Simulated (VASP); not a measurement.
# C (Fd-3m) in VASP: notebook

The runs below take C through single point, with LDA.

All numbers are computed with VASP 6.6.1; they aren't measurements. Logs are shortened: lines on timing, memory, paths and dates and some standing lists are left out, and cuts for length are marked.

### Step 1. The undisturbed crystal

Symmetry: Fd-3m, No. 227, cubic system. Conventional cell: a = 3.567 Å, b = 3.567 Å, c = 3.567 Å, α = 90.00°, β = 90.00°, γ = 90.00°. C (site symmetry -43m) is surrounded by 4 C at 1.54 Å.

This isn't the form of C at room conditions, which is graphite.

### Step 2. Single point, LDA (grid = ENCUT=280 dk=0.45 cell=2x2x2 ISMEAR=0 SIGMA=0.05 LREAL=Auto EDIFF=1e-06)

INCAR

```
SYSTEM = C
PREC = Accurate ; ENCUT = 280
EDIFF = 1E-6 ; ISMEAR = 0
SIGMA = 0.05 ; LREAL = Auto
LASPH = .TRUE. ; NELM = 120
ALGO = Fast ; ISIF = 2
LWAVE = .FALSE. ; LCHARG = .FALSE.
NBANDS = 40
```

KPOINTS

```
Automatic mesh
0
G
  4 4 4
  0 0 0
```

POSCAR

```
C
1.0
    0.0000000000      3.5667400000      3.5667400000
    3.5667400000      0.0000000000      3.5667400000
    3.5667400000      3.5667400000      0.0000000000
C
16
Direct
    0.3750000000      0.3750000000      0.3750000000
    0.3750000000      0.3750000000      0.8750000000
    0.3750000000      0.8750000000      0.3750000000
    0.3750000000      0.8750000000      0.8750000000
    0.8750000000      0.3750000000      0.3750000000
    0.8750000000      0.3750000000      0.8750000000
    0.8750000000      0.8750000000      0.3750000000
    0.8750000000      0.8750000000      0.8750000000
    0.2500000000      0.2500000000      0.2500000000
    0.2500000000      0.2500000000      0.7500000000
    0.2500000000      0.7500000000      0.2500000000
    0.2500000000      0.7500000000      0.7500000000
    0.7500000000      0.2500000000      0.2500000000
    0.7500000000      0.2500000000      0.7500000000
    0.7500000000      0.7500000000      0.2500000000
    0.7500000000      0.7500000000      0.7500000000
```

Potentials or basis: VASP PAW LDA potentials, release 64 (C).

Command:

```sh
cat potpaw_LDA.64/C/POTCAR > POTCAR
mpirun -np 1 vasp_std > vasp.out
```

OUTCAR:

```text
SYSTEM = C
   PREC = Accurate
   ENCUT = 280
   EDIFF = 1E-6
   ISMEAR = 0
   LREAL = Auto
   LASPH = .TRUE.
   NELM = 120
   ISIF = 2

 Found      8 irreducible k-points:

 Following reciprocal coordinates:
            Coordinates               Weight
  0.000000  0.000000  0.000000      1.000000
  0.250000  0.000000  0.000000      8.000000
  0.500000  0.000000  0.000000      4.000000
  0.250000  0.250000  0.000000      6.000000
  0.500000  0.250000  0.000000     24.000000
 -0.250000  0.250000  0.000000     12.000000
   k-points           NKPTS =      8   k-points in BZ     NKDIM =      8   number of bands    NBANDS=     40
   number of dos      NEDOS =    301   number of ions     NIONS =     16
   total plane-waves  NPLWV =  21952
   dimension x,y,z NGX =    28 NGY =   28 NGZ =   28
   dimension x,y,z NGXF=    56 NGYF=   56 NGZF=   56
   ions per type =              16
   NGX,Y,Z   is equivalent  to a cutoff of   9.23,  9.23,  9.23 a.u.
   NGXF,Y,Z  is equivalent  to a cutoff of  18.46, 18.46, 18.46 a.u.
 SYSTEM =  C
   PREC   = accura    normal or accurate (medium, high low for compatibility)
   ISTART =      0    job   : 0-new  1-cont  2-samecut
   ICHARG =      2    charge: 1-file 2-atom 10-const
   ISPIN  =      1    spin polarized calculation?
   LNONCOLLINEAR =      F non collinear calculations
   LSORBIT =      F    spin-orbit coupling
   LASPH  =      T    aspherical Exc in radial PAW
   ENCUT  =  280.0 eV  20.58 Ry    4.54 a.u.   6.88  6.88  6.88*2*pi/ulx,y,z
   NELM   =    120;   NELMIN=  2; NELMDL= -5     # of ELM steps
   EDIFF  = 0.1E-05   stopping-criterion for ELM
   LREAL  =      T    real-space projection
   EDIFFG = 0.1E-04   stopping-criterion for IOM
   NSW    =      0    number of steps for IOM
   IBRION =     -1    ionic relax: 0-MD 1-quasi-New 2-CG
   NFREE  =      0    steps in history (QN), initial steepest desc. (CG)
   ISIF   =      2    stress and relaxation
   ISYM   =      2    0-nonsym 1-usesym 2-fastsym
   POTIM  = 0.5000    time-step for ionic-motion
   TEBEG  =    0.0;   TEEND  =   0.0 temperature during run
   PSTRESS=    0.0 pullay stress
   NELECT =      64.0000    total number of electrons
   NUPDOWN=      -1.0000    fix difference up-down
   EMIN   =  10.00;   EMAX   =-10.00  energy-range for DOS
   EFERMI =   0.00;   METHOD = LEGACY
   ISMEAR =     0;   SIGMA  =   0.05  broadening in eV -4-tet -1-fermi 0-gaus
   EFERMI_NEDOS =   21; number of points for ismear=-14 and -15
   IALGO  =     68    algorithm
   IMIX   =      4    mixing-type and parameters
     AMIX     =   0.40;   BMIX     =  1.00
     AMIX_MAG =   1.60;   BMIX_MAG =  1.00
  volume/ion in A,a.u.               =       5.67        38.28
  Fermi-wavevector in a.u.,A,eV,Ry     =   1.457203  2.753714 28.891161  2.123440
  Thomas-Fermi vector in A             =   2.574032
   LORBIT       =      0    0 simple, 1 ext, 2 COOP (PROOUT), +10 PAW based schemes
   GGA     = CA    functional components
   LHFCALC =     F    Hartree Fock is set to
   AEXX    =    0.0000 exact exchange contribution
   IVDW    =     0    specifies the selected vdW correction
   LEPSILON=     F    determine dielectric tensor
   LRPA    =     F    only Hartree local field effects (RPA)
 non-spin polarized calculation
 RMM-DIIS sequential band-by-band and
 Gauss-broadening in eV      SIGMA  =   0.05
  energy-cutoff  :      280.00
  volume of cell :       90.75
 maximum number of plane-waves:       982
   NGX = 13   NGY = 13   NGZ = 13

 number of electron      63.9999998 magnetization

 Free energy of the ion-electron system (eV)
  ---------------------------------------------------
  ext. energy  EPLUGINS =         0.00000000
  ---------------------------------------------------
  free energy    TOTEN  =      -163.55966495 eV

  energy without entropy =     -163.55966495  energy(sigma->0) =     -163.55966495

 E-fermi :  10.0585     XC(G=0): -13.5059

 val. band max:        9.7750122338   @ k =   0.0000   0.0000   0.0000
 cond. band min:      13.8918637469   @ k =   0.2500   0.2500   0.0000
 fundamental gap:      4.1168515131
 Fermi energy:        10.0584981058

 k-point     1 :       0.0000    0.0000    0.0000
  band No.  band energies     occupation
      1     -11.6311      2.00000
      2      -5.7974      2.00000
      3      -5.7974      2.00000
      4      -5.7974      2.00000
      5      -5.7974      2.00000
      6      -3.6315      2.00000
[... 32 lines left out ...]
     39      15.6727      0.00000
     40      15.6727      0.00000

 k-point     2 :       0.2500    0.0000    0.0000
  band No.  band energies     occupation
      1     -11.2008      2.00000
      2      -7.8457      2.00000
      3      -5.8775      2.00000
      4      -5.8775      2.00000
      5      -5.8775      2.00000
      6      -4.6034      2.00000
[... 32 lines left out ...]
     39      16.7306      0.00000
     40      16.7507      0.00000

 k-point     3 :       0.5000    0.0000    0.0000
  band No.  band energies     occupation
      1      -9.9169      2.00000
      2      -9.9169      2.00000
      3      -5.5951      2.00000
      4      -5.5951      2.00000
      5      -5.5951      2.00000
      6      -5.5951      2.00000
[... 32 lines left out ...]
     39      17.7659      0.00000
     40      17.7825      0.00000

 k-point     4 :       0.2500    0.2500    0.0000
  band No.  band energies     occupation
      1     -11.0576      2.00000
      2      -6.6676      2.00000
      3      -6.6676      2.00000
      4      -6.6676      2.00000
      5      -6.6676      2.00000
      6      -6.5786      2.00000
[... 32 lines left out ...]
     39      16.6080      0.00000
     40      17.7244      0.00000

 k-point     5 :       0.5000    0.2500    0.0000
  band No.  band energies     occupation
      1     -10.0592      2.00000
      2      -8.9360      2.00000
      3      -7.8199      2.00000
      4      -6.7594      2.00000
      5      -6.7594      2.00000
      6      -4.8802      2.00000
[... 32 lines left out ...]
     39      17.7760      0.00000
     40      18.0311      0.00000

 k-point     6 :      -0.2500    0.2500    0.0000
  band No.  band energies     occupation
      1     -10.4845      2.00000
      2      -8.2442      2.00000
      3      -8.2442      2.00000
      4      -6.0652      2.00000
      5      -6.0652      2.00000
      6      -4.7931      2.00000
[... 32 lines left out ...]
     39      17.9216      0.00000
     40      18.1189      0.00000

 [... further k-points ...]

------------------------ aborting loop because EDIFF is reached ----------------------------------------

  FORCE on cell =-STRESS in cart. coord.  units (eV):
  Direction    XX          YY          ZZ          XY          YZ          ZX
  --------------------------------------------------------------------------------------
  -------------------------------------------------------------------------------------
  Total      -23.5935564    -23.5935564    -23.5935564      0.0000000      0.0000000      0.0000000
  in kB     -416.5428065   -416.5428065   -416.5428065      0.0000000      0.0000000      0.0000000
  external PRESSURE =    -416.5428065 kB  Pullay stress =       0.0000000 kB

 VOLUME and BASIS-vectors are now :
 -----------------------------------------------------------------------------
  energy-cutoff  :      280.00
  volume of cell :       90.75
      direct lattice vectors                 reciprocal lattice vectors
     0.000000000  3.566740000  3.566740000    -0.140184034  0.140184034  0.140184034
     3.566740000  0.000000000  3.566740000     0.140184034 -0.140184034  0.140184034
     3.566740000  3.566740000  0.000000000     0.140184034  0.140184034 -0.140184034

 POSITION                                       TOTAL-FORCE (eV/Angst)
 -----------------------------------------------------------------------------------
      2.67505      2.67505      2.67505         0.000000      0.000000      0.000000
      4.45843      4.45843      2.67505         0.000000      0.000000      0.000000
      4.45843      2.67505      4.45843         0.000000      0.000000      0.000000
      6.24179      4.45843      4.45843         0.000000      0.000000      0.000000
      2.67505      4.45843      4.45843         0.000000      0.000000      0.000000
      4.45843      6.24179      4.45843         0.000000      0.000000      0.000000
[... 8 lines left out ...]
      3.56674      3.56674      5.35011        -0.000000     -0.000000     -0.000000
      5.35011      5.35011      5.35011        -0.000000     -0.000000     -0.000000
 -----------------------------------------------------------------------------------
    total drift:                                0.000000      0.000000      0.000000

  FREE ENERGIE OF THE ION-ELECTRON SYSTEM (eV)
  ---------------------------------------------------
  free  energy   TOTEN  =      -163.5596649456 eV

  energy  without entropy=     -163.5596649456  energy(sigma->0) =     -163.55966495
```

Wall time 27 s (1 thread of Intel Xeon Platinum 8375C at 2.90GHz (Ice Lake), shared host); peak memory 0.13 GiB.

The run converged, but a check on its numbers failed (symmetry, net force, bounds or a known fault of this set-up), so they aren't taken as properties of the crystal.

Caveat: the cutoff lies under the usual one of these potentials, so the numbers hold a large basis-set error; the pressure on the cell as given is tens of GPa.

### Step 3. Single point, LDA (grid = ENCUT=340 dk=0.45 cell=2x2x2 ISMEAR=0 SIGMA=0.05 LREAL=Auto EDIFF=1e-06)

INCAR, as its differences from that of step 2:

```diff
@@ -1,3 +1,3 @@
 SYSTEM = C
-PREC = Accurate ; ENCUT = 280
+PREC = Accurate ; ENCUT = 340
 EDIFF = 1E-6 ; ISMEAR = 0
```

KPOINTS is that of step 2.

POSCAR is that of step 2.

Potentials or basis: VASP PAW LDA potentials, release 64 (C).

Command:

```sh
cat potpaw_LDA.64/C/POTCAR > POTCAR
mpirun -np 1 vasp_std > vasp.out
```

OUTCAR:

```text
SYSTEM = C
   PREC = Accurate
   ENCUT = 340
   EDIFF = 1E-6
   ISMEAR = 0
   LREAL = Auto
   LASPH = .TRUE.
   NELM = 120
   ISIF = 2

 Found      8 irreducible k-points:

 Following reciprocal coordinates:
            Coordinates               Weight
  0.000000  0.000000  0.000000      1.000000
  0.250000  0.000000  0.000000      8.000000
  0.500000  0.000000  0.000000      4.000000
  0.250000  0.250000  0.000000      6.000000
  0.500000  0.250000  0.000000     24.000000
 -0.250000  0.250000  0.000000     12.000000
   k-points           NKPTS =      8   k-points in BZ     NKDIM =      8   number of bands    NBANDS=     40
   number of dos      NEDOS =    301   number of ions     NIONS =     16
   total plane-waves  NPLWV =  27000
   dimension x,y,z NGX =    30 NGY =   30 NGZ =   30
   dimension x,y,z NGXF=    60 NGYF=   60 NGZF=   60
   ions per type =              16
   NGX,Y,Z   is equivalent  to a cutoff of   9.89,  9.89,  9.89 a.u.
   NGXF,Y,Z  is equivalent  to a cutoff of  19.77, 19.77, 19.77 a.u.
 SYSTEM =  C
   PREC   = accura    normal or accurate (medium, high low for compatibility)
   ISTART =      0    job   : 0-new  1-cont  2-samecut
   ICHARG =      2    charge: 1-file 2-atom 10-const
   ISPIN  =      1    spin polarized calculation?
   LNONCOLLINEAR =      F non collinear calculations
   LSORBIT =      F    spin-orbit coupling
   LASPH  =      T    aspherical Exc in radial PAW
   ENCUT  =  340.0 eV  24.99 Ry    5.00 a.u.   7.58  7.58  7.58*2*pi/ulx,y,z
   NELM   =    120;   NELMIN=  2; NELMDL= -5     # of ELM steps
   EDIFF  = 0.1E-05   stopping-criterion for ELM
   LREAL  =      T    real-space projection
   EDIFFG = 0.1E-04   stopping-criterion for IOM
   NSW    =      0    number of steps for IOM
   IBRION =     -1    ionic relax: 0-MD 1-quasi-New 2-CG
   NFREE  =      0    steps in history (QN), initial steepest desc. (CG)
   ISIF   =      2    stress and relaxation
   ISYM   =      2    0-nonsym 1-usesym 2-fastsym
   POTIM  = 0.5000    time-step for ionic-motion
   TEBEG  =    0.0;   TEEND  =   0.0 temperature during run
   PSTRESS=    0.0 pullay stress
   NELECT =      64.0000    total number of electrons
   NUPDOWN=      -1.0000    fix difference up-down
   EMIN   =  10.00;   EMAX   =-10.00  energy-range for DOS
   EFERMI =   0.00;   METHOD = LEGACY
   ISMEAR =     0;   SIGMA  =   0.05  broadening in eV -4-tet -1-fermi 0-gaus
   EFERMI_NEDOS =   21; number of points for ismear=-14 and -15
   IALGO  =     68    algorithm
   IMIX   =      4    mixing-type and parameters
     AMIX     =   0.40;   BMIX     =  1.00
     AMIX_MAG =   1.60;   BMIX_MAG =  1.00
  volume/ion in A,a.u.               =       5.67        38.28
  Fermi-wavevector in a.u.,A,eV,Ry     =   1.457203  2.753714 28.891161  2.123440
  Thomas-Fermi vector in A             =   2.574032
   LORBIT       =      0    0 simple, 1 ext, 2 COOP (PROOUT), +10 PAW based schemes
   GGA     = CA    functional components
   LHFCALC =     F    Hartree Fock is set to
   AEXX    =    0.0000 exact exchange contribution
   IVDW    =     0    specifies the selected vdW correction
   LEPSILON=     F    determine dielectric tensor
   LRPA    =     F    only Hartree local field effects (RPA)
 non-spin polarized calculation
 RMM-DIIS sequential band-by-band and
 Gauss-broadening in eV      SIGMA  =   0.05
  energy-cutoff  :      340.00
  volume of cell :       90.75
 maximum number of plane-waves:      1308
   NGX = 15   NGY = 15   NGZ = 15

 number of electron      63.9999979 magnetization

 Free energy of the ion-electron system (eV)
  ---------------------------------------------------
  ext. energy  EPLUGINS =         0.00000000
  ---------------------------------------------------
  free energy    TOTEN  =      -162.34696249 eV

  energy without entropy =     -162.34696249  energy(sigma->0) =     -162.34696249

 E-fermi :   9.9369     XC(G=0): -13.5013

 val. band max:        9.7231261695   @ k =   0.0000   0.0000   0.0000
 cond. band min:      13.8366813554   @ k =   0.2500   0.2500   0.0000
 fundamental gap:      4.1135551860
 Fermi energy:         9.9368904896

 k-point     1 :       0.0000    0.0000    0.0000
  band No.  band energies     occupation
      1     -11.6082      2.00000
      2      -5.7720      2.00000
      3      -5.7720      2.00000
      4      -5.7720      2.00000
      5      -5.7720      2.00000
      6      -3.6443      2.00000
[... 32 lines left out ...]
     39      15.2967      0.00000
[... 214 lines left out ...]
     39      17.7762      0.00000
     40      17.9233      0.00000

 [... further k-points ...]

------------------------ aborting loop because EDIFF is reached ----------------------------------------

  FORCE on cell =-STRESS in cart. coord.  units (eV):
  Direction    XX          YY          ZZ          XY          YZ          ZX
  --------------------------------------------------------------------------------------
  -------------------------------------------------------------------------------------
  Total      -13.5423000    -13.5423000    -13.5423000      0.0000000      0.0000000      0.0000000
  in kB     -239.0884855   -239.0884855   -239.0884855      0.0000000      0.0000000      0.0000000
  external PRESSURE =    -239.0884855 kB  Pullay stress =       0.0000000 kB

 VOLUME and BASIS-vectors are now :
 -----------------------------------------------------------------------------
  energy-cutoff  :      340.00
  volume of cell :       90.75
      direct lattice vectors                 reciprocal lattice vectors
     0.000000000  3.566740000  3.566740000    -0.140184034  0.140184034  0.140184034
     3.566740000  0.000000000  3.566740000     0.140184034 -0.140184034  0.140184034
     3.566740000  3.566740000  0.000000000     0.140184034  0.140184034 -0.140184034

 POSITION                                       TOTAL-FORCE (eV/Angst)
 -----------------------------------------------------------------------------------
      2.67505      2.67505      2.67505        -0.000000     -0.000000     -0.000000
      4.45843      4.45843      2.67505        -0.000000      0.000000     -0.000000
      4.45843      2.67505      4.45843        -0.000000     -0.000000     -0.000000
      6.24179      4.45843      4.45843        -0.000000     -0.000000     -0.000000
      2.67505      4.45843      4.45843        -0.000000     -0.000000     -0.000000
      4.45843      6.24179      4.45843        -0.000000      0.000000     -0.000000
[... 8 lines left out ...]
      3.56674      3.56674      5.35011         0.000000      0.000000      0.000000
      5.35011      5.35011      5.35011         0.000000     -0.000000      0.000000
 -----------------------------------------------------------------------------------
    total drift:                                0.000006      0.000006      0.000008

  FREE ENERGIE OF THE ION-ELECTRON SYSTEM (eV)
  ---------------------------------------------------
  free  energy   TOTEN  =      -162.3469624854 eV

  energy  without entropy=     -162.3469624854  energy(sigma->0) =     -162.34696249
```

OSZICAR:

```text
N       E                     dE             d eps       ncg     rms          rms(c)
DAV:   1     0.129410492008E+03    0.12941E+03   -0.26598E+04   640   0.112E+03
DAV:   2    -0.158324772646E+03   -0.28774E+03   -0.27656E+03   824   0.245E+02
DAV:   3    -0.168323738293E+03   -0.99990E+01   -0.99455E+01   776   0.490E+01
DAV:   4    -0.168496578662E+03   -0.17284E+00   -0.17248E+00   792   0.649E+00
DAV:   5    -0.168499709207E+03   -0.31305E-02   -0.31292E-02   768   0.893E-01    0.160E+01
RMM:   6    -0.163947852140E+03    0.45519E+01   -0.30463E+00   648   0.801E+00    0.936E+00
RMM:   7    -0.162324317841E+03    0.16235E+01   -0.50036E+00   690   0.105E+01    0.193E+00
RMM:   8    -0.162346068832E+03   -0.21751E-01   -0.30218E-01   693   0.310E+00    0.513E-01
RMM:   9    -0.162345859849E+03    0.20898E-03   -0.85678E-02   726   0.136E+00    0.156E-01
RMM:  10    -0.162346808015E+03   -0.94817E-03   -0.13823E-02   726   0.579E-01    0.111E-01
RMM:  11    -0.162346855678E+03   -0.47663E-04   -0.49401E-03   754   0.289E-01    0.128E-02
RMM:  12    -0.162346937540E+03   -0.81862E-04   -0.85495E-04   759   0.128E-01    0.935E-03
RMM:  13    -0.162346958528E+03   -0.20988E-04   -0.22030E-04   754   0.538E-02    0.155E-02
RMM:  14    -0.162346965356E+03   -0.68283E-05   -0.36915E-05   677   0.238E-02    0.127E-02
RMM:  15    -0.162346962995E+03    0.23614E-05   -0.61964E-06   583   0.114E-02    0.600E-03
RMM:  16    -0.162346962485E+03    0.50957E-06   -0.13351E-06   465   0.540E-03
   1 F= -.16234696E+03 E0= -.16234696E+03  d E =-.152497E-10
```

It took 33 s on 1 thread of Intel Xeon Platinum 8375C at 2.90GHz (Ice Lake), shared host; peak memory 0.14 GiB.

The run converged, but a check on its numbers failed (symmetry, net force, bounds or a known fault of this set-up), so they aren't taken as properties of the crystal.

Caveat: the cutoff lies under the usual one of these potentials, so the numbers hold a large basis-set error.

### Step 4. Single point, LDA (grid = ENCUT=400 dk=0.45 cell=2x2x2 ISMEAR=0 SIGMA=0.05 LREAL=Auto EDIFF=1e-06)

INCAR, as its differences from that of step 3:

```diff
@@ -1,3 +1,3 @@
 SYSTEM = C
-PREC = Accurate ; ENCUT = 340
+PREC = Accurate ; ENCUT = 400
 EDIFF = 1E-6 ; ISMEAR = 0
```

KPOINTS is that of step 3.

POSCAR is that of step 3.

Command:

```sh
cat potpaw_LDA.64/C/POTCAR > POTCAR
mpirun -np 1 vasp_std > vasp.out
```

Run time: 51 s. Hardware: 1 thread of Intel Xeon Platinum 8375C at 2.90GHz (Ice Lake), shared host; peak memory 0.17 GiB.

These settings aren't checked as converged: the numbers below hold their error.

What came out:

```
Free energy            : -161.9728 eV
Band gap on the k mesh : 4.08 eV
```

Caveat: the cutoff is under 1.25 times the usual one of these potentials, so pressure, stress and relaxed cells hold a basis-set (Pulay) error.

[end of part 1 of 2]
